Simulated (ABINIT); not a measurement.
A run of ABINIT 10.8.3 (patched build):

The input run.abi:

```
# Pseudopotentials
pp_dirpath "./"
pseudos "Ba.GGA_PBE-JTH.xml, As.GGA_PBE-JTH.xml, Zn.GGA_PBE-JTH.xml"

# Structure
acell 13.9923252764 13.9923252764 13.9923252764
rprim
    -0.2773729683     0.2773729683     0.9198524191
     0.2773729683    -0.2773729683     0.9198524191
     0.2773729683     0.2773729683    -0.9198524191
ntypat 3
znucl 56 33 30
natom 5
typat 1 2 2 3 3
xcart
     0.0000000000     0.0000000000     0.0000000000
     0.0000000000     0.0000000000     9.3027878408
     0.0000000000     0.0000000000    16.4389606679
     3.8810927952     0.0000000000     6.4354371272
     0.0000000000     3.8810927952     6.4354371272

# Plane-wave basis
ecut 544.227725 eV
pawecutdg 40.0

# k points
kptopt 1
ngkpt 5 5 5
nshiftk 1
shiftk 0.0 0.0 0.0

# Exchange and correlation
ixc -116133

# Bands and occupations
nband 39
occopt 3
tsmear 0.00183747

# SCF cycle
nstep 100
tolvrs 1.0e-9

# Output
iomode 3
prtwf 0
prteig 0
prtebands 0
enunit 2
prtvol 2
prtden 1
prtvha 1
prtvclmb 1
prtpot 1
```

Potentials or basis: JTH PAW PBE v2.0.

Launch:

```bash
$ abinit run.abi > log 2>&1
```

Hardware: 1 thread of Arm Neoverse V1, with other jobs on the host.

Problem. How long does it take, and how much memory?

Solution. It took 5.7 min on 1 thread of Arm Neoverse V1, with other jobs on the host, peak memory 0.36 GiB. Counts: scf iterations 18, mpi ranks 1, k points 18, bands 39, plane waves 3330.
